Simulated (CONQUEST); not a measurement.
GaMo3:

```
CELL_PARAMETERS angstrom
4.94483 0.00000 0.00000
0.00000 4.94483 0.00000
0.00000 0.00000 4.94483
ATOMIC_POSITIONS crystal
Mo 0.25000 0.50000 0.00000
Mo 0.75000 0.50000 0.00000
Mo 0.00000 0.25000 0.50000
Mo 0.50000 0.00000 0.25000
Mo 0.00000 0.75000 0.50000
Mo 0.50000 0.00000 0.75000
Ga 0.50000 0.50000 0.50000
Ga 0.00000 0.00000 0.00000
```

```yaml
Program: CONQUEST 1.3
Task: single point
Functional: PBE
Potentials_or_basis: PseudoDojo NC PBE, DZP, grid cutoff 120 Ha
k_mesh: 6 × 6 × 6
Occupations: fermi-dirac, width 0.05 eV
Spin: no spin polarisation
```

On this cell: pressure 5.6 GPa; largest force zero by symmetry; band gap on the k mesh none (metal or under the smearing width).

The same run follows on a disturbed copy (atoms moved at random, drawn with an rms of 0.05 Å):

```
CELL_PARAMETERS angstrom
4.94483 0.00000 0.00000
0.00000 4.94483 0.00000
0.00000 0.00000 4.94483
ATOMIC_POSITIONS crystal
Mo 0.24440 0.49453 0.99821
Mo 0.74367 0.50059 0.99536
Mo 0.99651 0.24373 0.49357
Mo 0.50120 0.99988 0.25202
Mo 0.00053 0.74802 0.49649
Mo 0.50097 0.00275 0.75263
Ga 0.49272 0.50294 0.49491
Ga 0.99202 0.00272 0.00859
```

Q: What changes?

A: The energy (extrapolated to zero smearing) moves by +7.9 meV/atom; pressure 6.0 GPa; largest force 0.796 eV/Å; band gap on the k mesh none (metal or under the smearing width).

Forces in eV/Å, atoms in the order of the input:
```
Mo   0.070  0.338 -0.116
Mo   0.224  0.005  0.063
Mo   0.008  0.539  0.541
Mo  -0.348 -0.028 -0.114
Mo  -0.245 -0.256  0.332
Mo  -0.320 -0.200 -0.225
Ga   0.245 -0.103  0.136
Ga   0.381 -0.272 -0.644
```

Stress tensor (GPa, compression positive):
```
5.91 0.06 0.05
0.06 5.90 0.02
0.05 0.02 6.11
```

Caveats: the basis of atomic orbitals isn't converged, which shifts pressures, moduli and gaps.

Of two timed runs behind this (PBE single point), the shorter took 4.1 min of wall time and the longer 6.8 min, on one thread of Intel Xeon Platinum 8488C (Sapphire Rapids). Launch command: `OMP_NUM_THREADS=1 Conquest`. The hosts were shared with other jobs.
